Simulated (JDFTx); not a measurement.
SnSb (Stistaite):

```
Sb Sn
1.0
     2.15341    1.24327    3.57375
    -2.15341    1.24327    3.57375
     0.00000   -2.48655    3.57375
Sb Sn
1 1
Direct
  0.50000 0.50000 0.50000
  0.00000 0.00000 0.00000
```

```yaml
Program: JDFTx 1.7.0 (patched build)
Task: relaxation of cell and atoms
Functional: LDA
Potentials_or_basis: PseudoDojo-SR-LDA-0.4.1-standard
Cutoff: 1143 eV
Density_cutoff: 9143 eV
k_mesh: 6 × 6 × 6
Occupations: fermi-dirac, width 0.05 eV
Spin: no spin polarisation
```

At the start: pressure -2.5 GPa; volume 28.70 Å³/atom.

**Question.** Where does the relaxation end?

**Answer.** Over 8 steps the energy falls by 10.4 meV/atom and the volume is 27.49 Å³/atom (-4.2 %); space group Fm-3m (No. 225, to 0.05 Å).

The path:
```csv
step,energy change (eV),largest force (eV/Å),pressure (GPa),volume (Å³)
1,0.0000,0.0000,-2.48,57.41
2,-0.0047,0.0000,-2.19,57.09
3,-0.0201,0.0000,0.15,54.85
4,-0.0203,0.0000,0.00,54.98
5,-0.0205,0.0000,0.00,54.97
6,-0.0207,0.0000,0.00,54.98
7,-0.0207,0.0000,0.02,54.96
8,-0.0207,0.0000,0.00,54.98
```

Final structure:
```
Sb Sn
1.0
     2.13407    1.23210    3.48509
    -2.13407    1.23210    3.48509
     0.00000   -2.46421    3.48509
Sb Sn
1 1
Direct
  0.50000 0.50000 0.50000
  0.00000 0.00000 0.00000
```

Run time: the LDA cell relaxation behind this (2 atoms in its input) took 10 min of wall time on one thread of Intel Xeon Platinum 8488C (Sapphire Rapids). Command: `jdftx -c 1 -i SnSb.in -o SnSb.out`. The host was shared, so the time is rough.
